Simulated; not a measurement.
# Ba2N (R-3m): notebook, part 2 of 2

Earlier steps stand in the parts before.

### Step 4. Relaxation of cell and atoms, PBEsol, target pressure 5 GPa, at which the enthalpy is minimised

File input.yaml:

```yaml
crystal:
  lattice:
    - [2.0145, 1.1630721173, 7.475]
    - [-2.0145, 1.1630721173, 7.475]
    - [0.0, -2.3261442346, 7.475]
  atoms:
    - { symbol: Ba, position: [0.73353, 0.73353, 0.73353] }
    - { symbol: Ba, position: [0.26647, 0.26647, 0.26647] }
    - { symbol: "N", position: [0.0, 0.0, 0.0] }
hamiltonian:
  xc: pbesol
  pseudopotentials: { kind: paw }
kpoints:
  mp_grid: { grid: [8, 8, 8] }
scf:
  occupations: { method: fermi_dirac, width: 0.05 }
output:
  forces: true
  stress: true
  eigenvalues: true
relax:
  f_tol: 0.01
  max_steps: 40
  cell: { stress_tol: 0.05, p_target: 5.0 }
```

Potentials or basis: built-in PAW.

Command:

```sh
> dft run input.yaml --threads 2 --pin off --max-ram 5632MiB --backend cpu --events-out ev --progress --plain --runs-dir out
```

The log of the run:

```text
Warning: RAYON_NUM_THREADS=2 ignored (pool sized by the plan → 2); use --threads N
basis.fft_grid_basis auto: the FFT boxes are laid along the combinations [[1, 0, -1], [0, 1, -1], [0, 0, 1]] of the cell's own vectors, 4.029, 4.029 and 7.829 Å long. The dense box has 27×27×54 points. Along the cell's own vectors, as sized, it would have 54×54×54, 4.00 times as many. Of the 12 symmetry operations that the crystal satisfies within crystal.symmetry.tolerance (time reversal apart; of a slab, those that keep its plane) the dense box along the cell's own vectors carries 12, and the one as laid loses 8 of those. basis.fft_grid_basis: typed keeps the cell's own vectors: state it where this run's energies or levels are differenced outside the engine with another run's, or held beside a run that keeps those vectors.
Engine: dft, x86_64-unknown-linux-gnu
Pseudopotentials: kind: paw
Pseudopotential: Ba, paw, valence charge 10, recommended cutoff 420 eV (normal), Ba.paw
Pseudopotential: N, paw, valence charge 5, recommended cutoff 420 eV (normal), N.paw
Functional definition: PBEsol
  exchange = pbesol_x
  correlation = pbesol_c
Crystal: 3 atoms, lattice volume = 105.084 Å³
Basis set: ecut = 420 eV, 2047 PW (Γ), FFT grids on a1−a3, a2−a3, a3, exchange–correlation on 54×54×108 points (8 copies of the dense FFT grid, shifted against one another)
Bands: 17, of which v1, the nominal top of the filled ones, is band 13 counted from 1 (12 counted from 0)
Symmetry: 12 space group operations
Space group: R-3m (ITA 166), of the structure as read, at distance tolerance 4.7e-5 Å
k-points: 65 of 512
Non-local potential: Ba, projectors of the file, l = 0: 3, l = 1: 2, l = 2: 2, l = 3: 2
Non-local potential: N, projectors of the file, l = 0: 2, l = 1: 2, l = 2: 1
PAW form: soft (Blöchl's): semilocal exchange-correlation on the pseudo side does not see the compensation charge
PAW frozen core: Ba, regenerated for the run's functional, and the local potential with it (the file was generated under x = pbe(κ = 0.804, μ = 0.2195149727645171), c = pbe(β = 0.06672455060314922))
PAW frozen core: N, regenerated for the run's functional, and the local potential with it (the file was generated under x = pbe(κ = 0.804, μ = 0.2195149727645171), c = pbe(β = 0.06672455060314922))
PAW one-centre angular grid: Ba, 194 points (default); XC on 64 Gauss nodes
PAW one-centre angular grid: N, 110 points (default); XC on 64 Gauss nodes
Initial density: superposition of atomic densities (neutral atoms: chi_scale 0, normalization atom), corrected by the library's trained network
Initial wavefunctions: pseudopotential atomic-orbital guess
Functional: x = pbesol(κ = 0.804, μ = 0.12345679012345678), c = pbesol(β = 0.046)
SCF iter   1: F=—  HF=-12105.298193 eV  |F-HF|=—  |Δ(HF+E_count)|=         —  Δρ=1.22e-2  dr2=2.65e-1  ethr=1.77e-3  ⟨swp⟩=7.2  Hψ=7050  notcnv=0
preconditioner: auto → Kerker (q_TF=auto, 2.148 Å⁻¹)  [metal: Δε(μ)=0.012 eV  Ē_g=10.872 eV  σ=0.050 eV  W_gap=0.06  n_scr=22 (ndim 8)  ℏωp=16.6 eV  f_vac=0.000  D(μ)=2.28/eV (n_scr^D=16)]
SCF iter   2: F=—  HF=-12105.265097 eV  |F-HF|=—  |Δ(HF+E_count)|=   3.31e-2  Δρ=5.86e-3  dr2=3.47e-2  ethr=1.06e-3  ⟨swp⟩=2.4  Hψ=2178  notcnv=0
SCF iter   3: F=—  HF=-12105.259131 eV  |F-HF|=—  |Δ(HF+E_count)|=   5.97e-3  Δρ=1.08e-3  dr2=3.70e-3  ethr=1.39e-4  ⟨swp⟩=2.0  Hψ=1652  notcnv=0
SCF iter   4: F=—  HF=-12105.258747 eV  |F-HF|=—  |Δ(HF+E_count)|=   3.84e-4  Δρ=2.93e-4  dr2=3.25e-4  ethr=1.48e-5  ⟨swp⟩=2.7  Hψ=1718  notcnv=0
[... 111 lines left out ...]
--- Per-component energies (eV) ---
  E_band       = -44.247232
  E_kinetic    = 472.516730
  E_local      = -939.165700  (includes V_loc(G=0)·N_el)
  E_nonlocal   = 164.577753
  E_hartree    = 350.985927
  E_xc         = -396.100597
  E_vxc        = -351.260313  (∫ρ·V_xc dr)
  E_paw        = -10403.533000  (= ΣΔE_a)
  E_vpaw       = -92.887585  (= ΣTr[D̂ρ^β])
  E_aug_tail   = 0.000082  (compensation charges beyond the density's cutoff)
  E_ewald      = -1354.641954
  E_core_change = 0.330965  (= ΣΔE_core)
  E_smearing   = -0.019721  (= −TS)
  E_closure    = 0.000000  (closes the sum)
  Σ components = -12105.049516   (vs F -12105.049516, Δ=0.00e0)
--- Forces (eV/Å), atoms counted from 1 ---
  atom   1  Ba     0.00000000     0.00000000     0.00087833
  atom   2  Ba    -0.00000000    -0.00000000    -0.00087833
  atom   3  N     -0.00000000     0.00000000     0.00000000
  max |Σ_I F_I| component: 1.16e-18 eV/Å
--- Stress (GPa, compression-positive) ---
        5.002000       0.000000       0.000000
        0.000000       5.002000      -0.000000
        0.000000      -0.000000       4.997302
  P = ⅓ Tr σ = 5.0004 GPa (50.004 kbar)
--- Band table (eV; the first three rows and the last of 65) ---
  k-point 0: bands = ["-17.5362", "-17.2554", "-4.7317", "-1.9672", "-1.9017", "-1.9017", "-1.7804", "-1.7804", "-0.2951", "7.3341", "8.1612", "8.1612", "9.0916", "12.0683", "12.4406", "13.1235", "13.1235"]
  k-point 1: bands = ["-17.4888", "-17.2272", "-4.6744", "-2.3176", "-2.1466", "-2.0056", "-1.9519", "-1.8132", "-0.1076", "7.6391", "7.9088", "8.2592", "9.7207", "11.8755", "12.3466", "12.8118", "13.4097"]
  k-point 2: bands = ["-17.3678", "-17.1614", "-4.6239", "-3.0129", "-2.6918", "-2.2140", "-2.0029", "-1.9217", "-0.0833", "7.7440", "8.3901", "8.4410", "10.1785", "11.1880", "12.4179", "12.7953", "13.5414"]
  k-point 64: bands = ["-17.5093", "-17.2852", "-4.5625", "-2.3891", "-1.8821", "-1.8821", "-1.8010", "-1.8010", "-0.0481", "7.2242", "8.1744", "8.1744", "10.0109", "11.0164", "12.6433", "13.2012", "13.2012"]
--- Relaxed structure (7 steps of the walk, 7 accepted, 2 SCFs on fresh bases) ---
  F+E_penalty+E_count = -12105.04951620 eV   max|allowed force component| = 8.783e-4 eV/Å   (the final SCF, on the basis selected at the relaxed cell)
  cell:  # Å, volume = 81.9075 Å³
    - [1.8628737255195864, 1.0755306468950143, 6.813438021460734]
    - [-1.8628737255195864, 1.0755306468950143, 6.813438021460734]
    - [7.002626836508285e-33, -2.1510612937900286, 6.813438021460734]
  atoms:
    - { symbol: Ba, position: [0.7390203142108374, 0.7390203142108374, 0.7390203142108374] }
    - { symbol: Ba, position: [0.2609796857891624, 0.2609796857891624, 0.2609796857891624] }
    - { symbol: N, position: [-2.0306127645213423e-19, -2.0306127645213416e-19, -2.0306127645213517e-19] }
```

Run time: 34 s. Hardware: 2 threads of Intel Xeon Platinum 8375C at 2.90GHz (Ice Lake), shared host; peak memory 0.48 GiB.

Results:

```yaml
Free_energy: -12105.0495 eV
Relaxed_volume: 27.30 Å³/atom
Relaxed_cell: a = 7.145 Å, b = 7.145 Å, c = 7.145 Å, α = 30.23°, β = 30.23°, γ = 30.23°
Space_group_after_relaxing_to_0.05_Å: R-3m (No. 166)
Energy_change_on_relaxing_the_enthalpy_is_what_falls: +69.7 meV/atom
Ionic_steps: 9
Pressure_after_relaxing: 5.0 GPa
Band_gap_on_the_k_mesh: none (metal or under the smearing width)
```

Step by step:
| step | energy change (eV) | largest force (eV/Å) | volume (Å³) |
| --- | --- | --- | --- |
| 1 | 0.0000 | 0.3481 | 105.08 |
| 2 | 0.1054 | 0.9973 | 90.74 |
| 3 | 0.1849 | 0.5653 | 83.67 |
| 4 | 0.2226 | 0.1046 | 81.37 |
| 5 | 0.1919 | 0.0074 | 82.32 |
| 6 | 0.1960 | 0.0024 | 82.18 |
| 7 | 0.2007 | 0.0026 | 82.18 |
| 8 | 0.2090 | 0.0008 | 81.91 |
| 9 | 0.2092 | 0.0009 | 81.91 |

Final structure:
```yaml
crystal:
  lattice:
    - [1.86287, 1.07553, 6.81344]
    - [-1.86287, 1.07553, 6.81344]
    - [0.00000, -2.15106, 6.81344]
  atoms:
    - { symbol: Ba, position: [0.73902, 0.73902, 0.73902] }
    - { symbol: Ba, position: [0.26098, 0.26098, 0.26098] }
    - { symbol: N, position: [0.00000, 0.00000, 0.00000] }
```

Levels at points of the mesh, in eV from the Fermi level:
| k point | band 9 | band 10 | band 11 | band 12 | band 13 | band 14 | band 15 | band 16 | band 17 |
| --- | --- | --- | --- | --- | --- | --- | --- | --- | --- |
| (0.00, 0.00, 0.00) | -10.67 | -3.05 | -2.22 | -2.22 | -1.29 | 1.69 | 2.06 | 2.74 | 2.74 |
| (0.00, 0.00, -0.50) | -10.85 | -2.57 | -1.80 | -1.76 | -0.08 | 0.94 | 1.73 | 2.10 | 3.56 |
| (0.00, -0.50, -0.50) | -10.95 | -2.69 | -1.94 | -1.88 | -0.55 | 0.54 | 1.71 | 3.34 | 4.69 |
| (-0.50, -0.50, -0.50) | -10.43 | -3.16 | -2.21 | -2.21 | -0.37 | 0.64 | 2.26 | 2.82 | 2.82 |

Caveat: the volume moved by over 15 %; the plane-wave basis is chosen anew once the cell has moved, so the energies of steps on either side of that aren't comparable; the PAW data sets come from PBE, with cores solved anew for the run's functional, which leaves a small shift of forces and pressure. The run has no spin-orbit coupling, so splittings on Ba are missing.

### Step 5. The runs side by side

```tsv
cell	target pressure (GPa)	gap on the mesh (eV)	pressure (GPa)
relaxed	0	none	0.0
relaxed to 2 GPa	2	none	2.0
relaxed to 5 GPa	5	none	5.0
```

Alike in all rows: task relaxation of cell and atoms; level PBEsol; potentials or basis built-in PAW; no spin polarisation; k mesh 8 × 8 × 8; cutoff (eV) 420; smearing fermi-dirac 0.05 eV.

Caveats: the plane-wave basis is chosen anew once the cell has moved, so the energies of steps on either side of that aren't comparable; the PAW data sets come from PBE, with cores solved anew for the run's functional, which leaves a small shift of forces and pressure; the volume moved by over 15 % (some runs).

Absolute energies hang on the potentials; compare differences alone.
